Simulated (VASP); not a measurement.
# Ca3PbO (Pm-3m) in VASP: notebook, part 2 of 2

VASP 6.6.1. The steps go on from the part before.

### 5 Band structure, LDA, spin-orbit coupling, no magnetisation

The input, POSCAR:

```
Ca3PbO
1.0
    4.8470000000      0.0000000000      0.0000000000
    0.0000000000      4.8470000000      0.0000000000
    0.0000000000      0.0000000000      4.8470000000
Pb Ca O
1 3 1
Direct
    0.0000000000      0.0000000000      0.0000000000
    0.5000000000      0.5000000000      0.0000000000
    0.5000000000      0.0000000000      0.5000000000
    0.0000000000      0.5000000000      0.5000000000
    0.5000000000      0.5000000000      0.5000000000
```

The input, INCAR.step1:

```
SYSTEM = Ca3PbO
PREC = Accurate ; ENCUT = 520
EDIFF = 1E-6 ; ISMEAR = -1
SIGMA = 0.05 ; LREAL = .False.
LASPH = .True. ; NELM = 60
ALGO = Normal ; ISIF = 2
LWAVE = .False. ; LCHARG = .True.
LNONCOLLINEAR = .True. ; MAGMOM = 0 0 0 0 0 0 0 0 0 0 0 0 0 0 0
LORBIT = 11 ; LSORBIT = .True.
GGA_COMPAT = .False.
```

The input, KPOINTS.step1:

```
regular mesh
0
Gamma
  5 5 5
  0 0 0
```

The input, INCAR.step2:

```
SYSTEM = Ca3PbO
PREC = Accurate ; ENCUT = 520
EDIFF = 1E-6 ; ISMEAR = 0
SIGMA = 0.05 ; LREAL = .False.
LASPH = .True. ; NELM = 60
ALGO = Normal ; ISIF = 2
LWAVE = .False. ; LCHARG = .False.
LNONCOLLINEAR = .True. ; MAGMOM = 0 0 0 0 0 0 0 0 0 0 0 0 0 0 0
LORBIT = 11 ; LSORBIT = .True.
GGA_COMPAT = .False. ; ICHARG = 11
```

The input, KPOINTS.step2:

```
path GXMGRX,MR
20
line-mode
reciprocal
 0.0000000000  0.0000000000  0.0000000000  G
 0.0000000000  0.5000000000  0.0000000000  X

 0.0000000000  0.5000000000  0.0000000000  X
 0.5000000000  0.5000000000  0.0000000000  M

 0.5000000000  0.5000000000  0.0000000000  M
 0.0000000000  0.0000000000  0.0000000000  G

 0.0000000000  0.0000000000  0.0000000000  G
 0.5000000000  0.5000000000  0.5000000000  R

 0.5000000000  0.5000000000  0.5000000000  R
 0.0000000000  0.5000000000  0.0000000000  X

 0.5000000000  0.5000000000  0.0000000000  M
 0.5000000000  0.5000000000  0.5000000000  R
```

Potentials or basis: VASP PAW LDA potentials, release 64 (Pb_d, Ca_sv, O).

The run is started by

```console
cat potpaw_LDA.64/Pb_d/POTCAR potpaw_LDA.64/Ca_sv/POTCAR potpaw_LDA.64/O/POTCAR > POTCAR
cp INCAR.step1 INCAR
cp KPOINTS.step1 KPOINTS
mpirun -np 1 vasp_ncl > vasp.out
cp INCAR.step2 INCAR
cp KPOINTS.step2 KPOINTS
mpirun -np 1 vasp_ncl > vasp.out
```

OUTCAR:

```text
SYSTEM = Ca3PbO
   PREC = Accurate
   ENCUT = 520
   EDIFF = 1E-6
   ISMEAR = 0
   LREAL = .False.
   LASPH = .True.
   NELM = 60
   ISIF = 2
   LNONCOLLINEAR = .True.
   LORBIT = 11
   LSORBIT = .True.
   ICHARG = 11

 ion  position               nearest neighbor table
   1  0.000  0.000  0.000-   2 3.43   3 3.43   4 3.43   3 3.43   4 3.43   2 3.43   4 3.43   4 3.43
                             2 3.43   3 3.43   3 3.43   2 3.43
   2  0.500  0.500  0.000-   5 2.42   5 2.42   1 3.43   1 3.43   1 3.43   1 3.43
   3  0.500  0.000  0.500-   5 2.42   5 2.42   1 3.43   1 3.43   1 3.43   1 3.43
   4  0.000  0.500  0.500-   5 2.42   5 2.42   1 3.43   1 3.43   1 3.43   1 3.43
   5  0.500  0.500  0.500-   2 2.42   3 2.42   4 2.42   2 2.42   3 2.42   4 2.42

  LATTYP: Found a simple cubic cell.
 ALAT       =     4.8470000000

  Lattice vectors:

 A1 = (   4.8470000000,   0.0000000000,   0.0000000000)
 A2 = (   0.0000000000,   4.8470000000,   0.0000000000)
 A3 = (   0.0000000000,   0.0000000000,   4.8470000000)

Analysis of symmetry for initial positions (statically):
=====================================================================
 Subroutine PRICEL returns:
 Original cell was already a primitive cell.

[... 1821 lines left out ...]
 l=   2
     0.0000000     0.0000000     0.0000000     0.0000000     0.0000000
     0.0000000     0.0000000     0.0000000     0.0000000     0.0000000
     0.0000000     0.0000000     0.0000000     0.0000000     0.0000000
     0.0000000     0.0000000     0.0000000     0.0000000     0.0000000
     0.0000000     0.0000000     0.0000000     0.0000000     0.0000000
 l=   3
     0.0000000     0.0000000     0.0000000     0.0000000     0.0000000     0.0000000     0.0000000
     0.0000000     0.0000000     0.0000000     0.0000000     0.0000000     0.0000000     0.0000000
     0.0000000     0.0000000     0.0000000     0.0000000     0.0000000     0.0000000     0.0000000
     0.0000000     0.0000000     0.0000000     0.0000000     0.0000000     0.0000000     0.0000000
     0.0000000     0.0000000     0.0000000     0.0000000     0.0000000     0.0000000     0.0000000
     0.0000000     0.0000000     0.0000000     0.0000000     0.0000000     0.0000000     0.0000000
     0.0000000     0.0000000     0.0000000     0.0000000     0.0000000     0.0000000     0.0000000

 total charge

# of ion       s       p       d       tot
------------------------------------------
    1        1.213   1.201   9.762  12.176
    2        2.042   5.851   0.287   8.180
    3        2.042   5.851   0.287   8.180
    4        2.042   5.851   0.287   8.180
    5        1.540   3.400   0.000   4.939
--------------------------------------------------
tot          8.880  22.154  10.622  41.656

 magnetization (x)

# of ion       s       p       d       tot
------------------------------------------
    1       -0.000   0.000   0.000  -0.000
    2        0.000  -0.000   0.000   0.000
    3        0.000  -0.000   0.000   0.000
    4        0.000  -0.000  -0.000  -0.000
    5       -0.000  -0.000   0.000  -0.000
--------------------------------------------------
tot          0.000  -0.000  -0.000   0.000

 magnetization (y)

# of ion       s       p       d       tot
------------------------------------------
    1       -0.000   0.000  -0.000  -0.000
    2        0.000   0.000   0.000   0.000
    3        0.000  -0.000  -0.000  -0.000
    4       -0.000  -0.000  -0.000  -0.000
    5       -0.000   0.000   0.000  -0.000
--------------------------------------------------
tot          0.000   0.000  -0.000  -0.000

 magnetization (z)

# of ion       s       p       d       tot
------------------------------------------
    1        0.000   0.000  -0.000   0.000
    2        0.000  -0.000   0.000   0.000
    3        0.000  -0.000  -0.000   0.000
    4        0.000  -0.000  -0.000  -0.000
    5       -0.000  -0.000   0.000  -0.000
--------------------------------------------------
tot          0.000  -0.000   0.000   0.000
```

OUTCAR.step1:

```text
SYSTEM = Ca3PbO
   PREC = Accurate
   ENCUT = 520
   EDIFF = 1E-6
   ISMEAR = -1
   LREAL = .False.
   LASPH = .True.
   NELM = 60
   ISIF = 2
   LNONCOLLINEAR = .True.
[... 1008 lines left out ...]
    3        0.000   0.000   0.000   0.000
    4        0.000   0.000   0.000   0.000
    5        0.000   0.000   0.000   0.000
--------------------------------------------------
tot          0.000   0.000   0.000   0.000

 magnetization (z)

# of ion       s       p       d       tot
------------------------------------------
    1        0.000  -0.000   0.000  -0.000
    2       -0.000   0.000   0.000  -0.000
    3       -0.000   0.000  -0.000  -0.000
    4       -0.000   0.000   0.000  -0.000
    5        0.000   0.000   0.000   0.000
--------------------------------------------------
tot         -0.000   0.000  -0.000  -0.000
```

OSZICAR.step1:

```text
N       E                     dE             d eps       ncg     rms          rms(c)
DAV:   1     0.642557068815E+03    0.64256E+03   -0.24286E+04  1200   0.174E+03
DAV:   2     0.521985365444E+02   -0.59036E+03   -0.57609E+03  1216   0.530E+02
DAV:   3    -0.220174044151E+02   -0.74216E+02   -0.72840E+02  1816   0.180E+02
DAV:   4    -0.271262715199E+02   -0.51089E+01   -0.50740E+01  1776   0.460E+01
DAV:   5    -0.279376451458E+02   -0.81137E+00   -0.80888E+00  2304   0.126E+01    0.102E+01
DAV:   6    -0.257454115055E+02    0.21922E+01   -0.14156E+01  1748   0.181E+01    0.484E+00
DAV:   7    -0.257436984516E+02    0.17131E-02   -0.21170E+00  1584   0.775E+00    0.270E+00
DAV:   8    -0.257018657599E+02    0.41833E-01   -0.50774E-01  1688   0.362E+00    0.108E+00
DAV:   9    -0.256784356693E+02    0.23430E-01   -0.13365E-01  1728   0.168E+00    0.206E-01
DAV:  10    -0.256807044013E+02   -0.22687E-02   -0.24129E-02  1872   0.528E-01    0.235E-01
DAV:  11    -0.256803955306E+02    0.30887E-03   -0.92731E-03  1512   0.380E-01    0.582E-02
DAV:  12    -0.256803421268E+02    0.53404E-04   -0.12082E-03  1536   0.164E-01    0.248E-02
DAV:  13    -0.256803376156E+02    0.45112E-05   -0.11094E-04  1880   0.523E-02    0.126E-02
DAV:  14    -0.256803357358E+02    0.18798E-05   -0.23197E-05  1528   0.200E-02    0.137E-03
DAV:  15    -0.256803358935E+02   -0.15774E-06   -0.19834E-06  1408   0.668E-03
   1 F= -.25680336E+02 E0= -.25679653E+02  d E =-.136506E-02  mag=    -0.0000     0.0000    -0.0000
```

Run time: 12 min. Hardware: 1 thread of Intel Xeon 6975P-C (Granite Rapids), shared host; peak memory 1.1 GiB.

Caveat: the log is that of the step along the path at fixed density, whose energy, stress, charges and moments have no meaning.

### 6 Band structure, PBEsol

POSCAR is that of step 5.

The input, INCAR.step1:

```
SYSTEM = Ca3PbO
PREC = Accurate
ENCUT = 520
EDIFF = 1E-7
ISMEAR = -1
SIGMA = 0.05
LREAL = .False.
LASPH = .True.
NELM = 60
ALGO = Normal
ISIF = 2
LWAVE = .False.
LCHARG = .True.
GGA = PS
```

The input, KPOINTS.step1:

```
Automatic mesh
0
Gamma
  6 6 6
  0 0 0
```

The input, INCAR.step2:

```
SYSTEM = Ca3PbO
PREC = Accurate
ENCUT = 520
EDIFF = 1E-7
ISMEAR = 0
SIGMA = 0.05
LREAL = .False.
LASPH = .True.
NELM = 60
ALGO = Normal
ISIF = 2
LWAVE = .False.
LCHARG = .False.
GGA = PS
ICHARG = 11
```

KPOINTS.step2 is that of step 5.

Potentials or basis: VASP PAW PBE potentials, release 64 (Pb_d, Ca_sv, O).

The run is started by

```console
cat potpaw_PBE.64/Pb_d/POTCAR potpaw_PBE.64/Ca_sv/POTCAR potpaw_PBE.64/O/POTCAR > POTCAR
cp INCAR.step1 INCAR
cp KPOINTS.step1 KPOINTS
mpirun -np 1 vasp_std > vasp.out
cp INCAR.step2 INCAR
cp KPOINTS.step2 KPOINTS
mpirun -np 1 vasp_std > vasp.out
```

Wall time 2.4 min (1 thread of Intel Xeon 6975P-C (Granite Rapids), shared host); peak memory 0.48 GiB.

It converged, with:

```
Band gap along the path : none (metal or under the smearing width)
```

Levels at the corners of the path, in eV from the Fermi level:
| point | band 21 | band 22 | band 23 | band 24 | band 25 | band 26 | band 27 | band 28 | band 29 | band 30 |
| --- | --- | --- | --- | --- | --- | --- | --- | --- | --- | --- |
| Γ | -4.23 | -4.23 | -0.07 | -0.07 | 0.04 | 0.04 | 0.04 | 0.66 | 0.66 | 0.66 |
| X | -4.33 | -4.33 | -3.36 | -0.94 | -0.94 | 1.01 | 1.04 | 2.05 | 2.11 | 2.72 |
| X | -4.33 | -4.33 | -3.36 | -0.94 | -0.94 | 1.01 | 1.04 | 2.05 | 2.11 | 2.72 |
| M | -5.35 | -4.46 | -2.37 | -2.37 | -1.04 | 1.41 | 1.91 | 1.91 | 2.02 | 2.02 |
| M | -5.35 | -4.46 | -2.37 | -2.37 | -1.04 | 1.41 | 1.91 | 1.91 | 2.02 | 2.02 |
| Γ | -4.23 | -4.23 | -0.07 | -0.07 | 0.04 | 0.04 | 0.04 | 0.66 | 0.66 | 0.66 |
| Γ | -4.23 | -4.23 | -0.07 | -0.07 | 0.04 | 0.04 | 0.04 | 0.66 | 0.66 | 0.66 |
| R | -5.40 | -5.40 | -1.71 | -1.71 | -1.71 | 0.94 | 0.94 | 0.94 | 2.48 | 2.48 |
| R | -5.40 | -5.40 | -1.71 | -1.71 | -1.71 | 0.94 | 0.94 | 0.94 | 2.48 | 2.48 |
| X | -4.33 | -4.33 | -3.36 | -0.94 | -0.94 | 1.01 | 1.04 | 2.05 | 2.11 | 2.72 |
| M | -5.35 | -4.46 | -2.37 | -2.37 | -1.04 | 1.41 | 1.91 | 1.91 | 2.02 | 2.02 |
| R | -5.40 | -5.40 | -1.71 | -1.71 | -1.71 | 0.94 | 0.94 | 0.94 | 2.48 | 2.48 |

Caveat: the log is that of the step along the path at fixed density, whose energy, stress, charges and moments have no meaning; spin-orbit coupling is left out, which moves the levels of the heavy elements.
